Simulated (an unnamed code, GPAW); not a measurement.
# Li₃VS₄ with GLLB-SC from a Python script

These are simulated results from GPAW 26.7.0, not measurements. The cell began as a database structure and was relaxed with r2SCAN in plane waves (unnamed code). It may be hypothetical. All runs are without spin polarisation, and a magnetic state may lie lower.

Space group P-43m (No. 215), cubic; a = 5.933 Å in the conventional setting, 26.11 Å³ an atom. Li is surrounded by 4 S at 2.46 Å; V is surrounded by 4 S at 2.15 Å; S is surrounded by 1 V at 2.15 Å and 3 Li at 2.46 Å.

GLLB-SC is a model potential. Its fundamental gap is the Kohn-Sham gap plus a derivative discontinuity, which the script evaluates at the band edges among the listed k points. Its total energy isn't variational and serves nothing here.

The script, run.py:

```python
import json
from ase import Atoms
from gpaw import GPAW, PW, FermiDirac

atoms = Atoms(['Li', 'Li', 'Li', 'V', 'S', 'S', 'S', 'S'],
              cell=[[5.93341503, 0.0, 0.0], [0.0, 5.93341503, 0.0], [0.0, 0.0, 5.93341503]],
              scaled_positions=[[0.0, 0.0, 0.5], [0.0, 0.5, 0.0], [0.5, 0.0, 0.0], [0.0, 0.0, 0.0], [0.208910628, 0.208910628, 0.208910628], [0.208910628, 0.791089372, 0.791089372], [0.791089372, 0.208910628, 0.791089372], [0.791089372, 0.791089372, 0.208910628]],
              pbc=True)
calc = GPAW(mode=PW(400), xc='GLLBSC', kpts={'size': (4, 4, 4), 'gamma': True},
            occupations=FermiDirac(0.02), maxiter=100, legacy_gpaw=True, txt='gpaw.txt')
atoms.calc = calc
res = {'energy': atoms.get_potential_energy(force_consistent=True)}
res['electrons'] = calc.get_number_of_electrons()
res['k'] = calc.get_ibz_k_points().tolist()
res['levels'] = [calc.get_eigenvalues(kpt=i).tolist() for i in range(len(res['k']))]
points = [[0.0, 0.0, 0.0], [0.0, 0.5, 0.0], [0.5, 0.5, 0.0], [0.5, 0.5, 0.5], [0.0, 0.5, 0.5]]
bands = calc.fixed_density(kpts=points, symmetry='off', nbands=round(res['electrons']) // 2 + 6, convergence={'bands': -2}, txt='bands.txt')
res['points'] = [bands.get_eigenvalues(kpt=i).tolist() for i in range(len(points))]
homo, lumo = bands.get_homo_lumo()
potential = calc.hamiltonian.xc.response.calculate_discontinuity_potential(homo, lumo)
res['discontinuity'] = bands.hamiltonian.xc.response.calculate_discontinuity(potential)
json.dump(res, open('results.json', 'w'))
print('free energy (eV):', round(res['energy'], 5))
```

Command: `python run.py`.

The log gpaw.txt, trimmed of paths, versions and times, then the last line on the terminal. An iter line gives the energy in eV and the logarithms of the changes of orbitals (plane waves alone) and density (c: converged):

```
___ ___ ___ _ _ _
 |   |   |_  | | | |

 | | | | | . | | | |

 |__ |  _|___|_____|  26.7.0
 |___|_|

Input parameters:
  kpts: {gamma: True,
         size: (4, 4, 4)}
  maxiter: 100
  mode: {ecut: 400.0,
         name: pw}
  occupations: {fixmagmom: False,
                name: fermi-dirac,
                width: 0.02}
  xc: GLLBSC

System changes: positions, numbers, cell, pbc, initial_charges, initial_magmoms

Initialize ...

species:
  Li:
    name:    Lithium
    Z:       3.0
    valence: 1
    core:    2
    charge:  0.0  # [|e|]
    compensation charges:
      type: gauss
      rc: 0.33  # [Å]
      lmax: 2
    cutoffs:
      filter: 1.91  # [Å]
      core: 2.55  # [Å]
    projectors
    | kind |    occ | energy [eV] | rcut [Å] |

    |------|--------|-------------|----------|

    |   2s |  1.000 |      -4.279 |    1.058 |

    |   2p |  0.000 |      -2.495 |    1.058 |

    |    s |        |      22.932 |    1.058 |

    Using partial waves for Li as LCAO basis

  V:
    name:    Vanadium
    Z:       23.0
    valence: 13
    core:    10
    charge:  0.0  # [|e|]
    compensation charges:
      type: gauss
      rc: 0.37  # [Å]
      lmax: 2
    cutoffs:
      filter: 2.14  # [Å]
      core: 0.96  # [Å]
    projectors
    | kind |    occ | energy [eV] | rcut [Å] |

    |------|--------|-------------|----------|

    |   3s |  2.000 |     -72.418 |    1.254 |

    |   4s |  2.000 |      -6.895 |    1.254 |

    |   3p |  6.000 |     -46.043 |    1.281 |

    |   4p |  0.000 |      -3.284 |    1.281 |

    |   3d |  3.000 |      -6.729 |    1.169 |

    |    d |        |      20.482 |    1.169 |

    Using partial waves for V as LCAO basis

  S:
    name:    Sulfur
    Z:       16.0
    valence: 6
    core:    10
    charge:  0.0  # [|e|]
    compensation charges:
      type: gauss
      rc: 0.24  # [Å]
      lmax: 2
    cutoffs:
      filter: 1.77  # [Å]
      core: 1.66  # [Å]
    projectors
    | kind |    occ | energy [eV] | rcut [Å] |

    |------|--------|-------------|----------|

    |   3s |  2.000 |     -20.260 |    0.974 |

    |   3p |  4.000 |     -10.120 |    0.979 |

    |    s |        |       6.952 |    0.974 |

    |    p |        |      17.091 |    0.979 |

    |    d |        |       0.000 |    0.900 |

    Using partial waves for S as LCAO basis

Reference energy: -69753.586850  # eV

Spin-paired calculation

Convergence criteria:
 Maximum [total energy] change in last 3 cyles: 0.0005 eV / valence electron
 Maximum integral of absolute [dens]ity change: 0.0001 electrons / valence electron
 Maximum integral of absolute [eigenst]ate change: 4e-08 eV^2 / valence electron
 Maximum number of scf [iter]ations: 100
 (Square brackets indicate name in SCF output, whereas a 'c' in
 the SCF output indicates the quantity has converged.)

Symmetries present (total): 24

  ( 1  0  0)  ( 1  0  0)  ( 1  0  0)  ( 1  0  0)  ( 0  1  0)  ( 0  1  0)
  ( 0  1  0)  ( 0  0  1)  ( 0  0 -1)  ( 0 -1  0)  ( 1  0  0)  ( 0  0  1)
  ( 0  0  1)  ( 0  1  0)  ( 0 -1  0)  ( 0  0 -1)  ( 0  0  1)  ( 1  0  0)

  ( 0  1  0)  ( 0  1  0)  ( 0  0  1)  ( 0  0  1)  ( 0  0  1)  ( 0  0  1)
  ( 0  0 -1)  (-1  0  0)  ( 1  0  0)  ( 0  1  0)  ( 0 -1  0)  (-1  0  0)
[... 17 lines left out ...]
   4:     0.50000000    0.00000000    0.00000000          3/64
   5:     0.50000000    0.25000000    0.00000000         12/64
   6:     0.50000000    0.25000000    0.25000000         12/64
   7:     0.50000000    0.50000000    0.00000000          3/64
   8:     0.50000000    0.50000000    0.25000000          6/64
   9:     0.50000000    0.50000000    0.50000000          1/64

Wave functions: Plane wave expansion
  Cutoff energy: 400.000 eV
  Number of coefficients (min, max): 3782, 3840
  Pulay-stress correction: 0.000000 eV/Ang^3 (de/decut=0.000000)
  Using FFTW library
  ScaLapack parameters: grid=1x1, blocksize=None
  Wavefunction extrapolation:
    Improved wavefunction reuse through dual PAW basis

Occupation numbers: Fermi-Dirac:
  width: 0.0200  # eV

Eigensolver
   Davidson(niter=2)

Densities:
  Coarse grid: 28*28*28 grid
  Fine grid: 56*56*56 grid
  Total Charge: 0.000000

Density mixing:
  Method: separate
  Backend: msr1
  Linear mixing parameter: 0.05
  old densities: 10
  Width of damping distribution: 1.1
  Damping of long wavelength oscillations: 20

Hamiltonian:
  XC and Coulomb potentials evaluated on a 56*56*56 grid
  Using the GLLBSC Exchange-Correlation functional
  External potential:
    NoExternalPotential

XC parameters: GLLBSC functional being used consists of
  -----------------------------------------------------------------------
  | Weight | Module     | Description                                   |

  -----------------------------------------------------------------------
  |  1.000 | SCREENING  | GGA_X_PBE_SOL with 2 nearest neighbor stencil |

  |  1.000 | RESPONSE   | eps=0.0500 eV                                 |

  |  1.000 | XC         | GGA_C_PBE_SOL with 2 nearest neighbor stencil |

  -----------------------------------------------------------------------

Total number of cores used: 1

Number of atoms: 8
Number of atomic orbitals: 41
Number of bands in calculation: 28
Number of valence electrons: 40
Bands to converge: occupied

... initialized

Initializing position-dependent things.

Density initialized from atomic densities
Creating initial wave functions:
  28 bands from LCAO basis set

     .--------------.
    /|              |

   / | S            |

  /  |              |

 *   |              |

 |   |        S     |

 |   |          S   |

 Li  .--------------.
 |  /              /
 | /iS            /
 |/              /
 V-------Li-----*
Positions:
   0 Li     0.000000    0.000000    2.966708    ( 0.0000,  0.0000,  0.0000)
   1 Li     0.000000    2.966708    0.000000    ( 0.0000,  0.0000,  0.0000)
   2 Li     2.966708    0.000000    0.000000    ( 0.0000,  0.0000,  0.0000)
   3 V      0.000000    0.000000    0.000000    ( 0.0000,  0.0000,  0.0000)
   4 S      1.239553    1.239553    1.239553    ( 0.0000,  0.0000,  0.0000)
   5 S      1.239553    4.693862    4.693862    ( 0.0000,  0.0000,  0.0000)
   6 S      4.693862    1.239553    4.693862    ( 0.0000,  0.0000,  0.0000)
   7 S      4.693862    4.693862    1.239553    ( 0.0000,  0.0000,  0.0000)

Unit cell:
           periodic     x           y           z      points  spacing
  1. axis:    yes    5.933415    0.000000    0.000000    28     0.2119
  2. axis:    yes    0.000000    5.933415    0.000000    28     0.2119
  3. axis:    yes    0.000000    0.000000    5.933415    28     0.2119

  Lengths:   5.933415   5.933415   5.933415
  Angles:   90.000000  90.000000  90.000000

Effective grid spacing dv^(1/3) = 0.2119

iter:   1   -43.562284
iter:   2   -45.392237   -0.48  -0.98
iter:   3   -44.443887   -0.16  -0.95
iter:   4   -42.070951   -1.36  -0.94
iter:   5   -41.712589   -2.27  -1.39
iter:   6   -41.937812   -1.29  -1.44
iter:   7   -41.207259   -1.86  -1.36
iter:   8   -41.223005   -1.97  -2.14
iter:   9   -41.158829   -2.74  -2.14
iter:  10   -41.136529   -3.40  -2.19
iter:  11   -41.129184   -4.25  -2.54
iter:  12   -41.108241   -3.56  -2.59
iter:  13   -41.107056   -4.00  -3.36
iter:  14   -41.109027c  -4.82  -3.28
iter:  15   -41.117974c  -3.92  -3.20
iter:  16   -41.114252c  -4.99  -3.04
iter:  17   -41.108813c  -4.54  -3.15
iter:  18   -41.111085c  -5.78  -3.42
iter:  19   -41.112672c  -5.54  -3.64
iter:  20   -41.112154c  -6.59  -4.04c
iter:  21   -41.111745c  -6.90  -4.08c
iter:  22   -41.111734c  -7.30  -5.26c
iter:  23   -41.111811c  -8.32c -5.18c

Converged after 23 iterations.

Energy contributions relative to reference atoms: (reference = -69753.586850)

Kinetic:        +72.395918
Potential:      -72.998889
External:        +0.000000
XC:             -40.706700
Entropy (-ST):   -0.000000
Local:           +0.197860
SIC:             +0.000000
--------------------------
Free energy:    -41.111811
Extrapolated:   -41.111811

GLLBSC response reference energy: -2.14429 eV (from HOMO)

Showing only first 2 kpts
 Kpt  Band  Eigenvalues  Occupancy
  0    18     -2.69024    2.00000
  0    19     -2.69024    2.00000
  0    20      0.08633    0.00000
  0    21      0.08633    0.00000

  1    18     -2.54676    2.00000
  1    19     -2.54676    2.00000
  1    20      0.16899    0.00000
  1    21      0.17359    0.00000

Fermi level: -1.06397

Gap: 2.231 eV
Transition (v -> c):
  (s=0, k=7, n=19, [0.50, 0.50, 0.00]) -> (s=0, k=0, n=20, [0.00, 0.00, 0.00])
Direct/indirect transitions are different
Direct gap: 2.464 eV
Transition at: (s=0, k=7, n=19, [0.50, 0.50, 0.00])

free energy (eV): -41.11181
```

The gap in the log is over the mesh alone; results.json adds the listed points. GLLB-SC gives a gap of 3.05 eV (2.231 eV Kohn-Sham over the listed points plus 0.822 eV discontinuity). On the same cell, plane-wave PBE (unnamed code, 4×4×4 k points and the special points) gives a gap of 1.93 eV and r2SCAN a gap of 2.18 eV; on shared hosts these took about 8.4 and 20 core-seconds on the 8-atom cell. Semilocal gaps usually lie below measured ones.
